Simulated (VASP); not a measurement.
The numbers below are computed, except where a source is named.
# Does it matter? Electronic algorithm in molecular dynamics at constant energy

In 15 series on 13 materials only this choice changed; each option is compared with the first row's run of the same material. Wanted: spread of the conserved energy within 0.5 meV/atom; rise of the mean potential energy above the start within 2 meV/atom; mean pressure within 0.5 GPa; in other series: spread of the conserved energy within 1 meV/atom; rise of the mean potential energy above the start within 2 meV/atom; mean pressure within 0.5 GPa.

| Electronic algorithm | Runs | Within half of the tolerance | Further off | No result | Median time against the first row |
|---|---|---|---|---|---|
| Normal | 15 | 15 | 0 | 0 | 1 |
| Fast | 15 | 14 | 1 | 0 | 1.01 |
| VeryFast | 15 | 14 | 1 | 0 | 1.01 |
| All | 15 | 15 | 0 | 0 | 1.58 |

Times are compared on one kind of processor with the same number of cores, for runs of at least five seconds.

Among the options that agree in at least nine runs of ten, no other saves much time.

Materials: CaO, CaS, CsPbCl₃, GaN, GaP, Ge, HgS, InAs, KBr, MgS, SnO₂, SnTe, ZnS.

Run times: 15 timed runs behind this (inputs of 8 to 24 atoms) took 6 min to 3.1 h of wall time each (median 24 min), on 4 MPI ranks of various AMD EPYC and Intel Xeon processors. Launch command: `mpirun -np 4 vasp_std > vasp.out`. The hosts were shared with other jobs, which can slow a run.
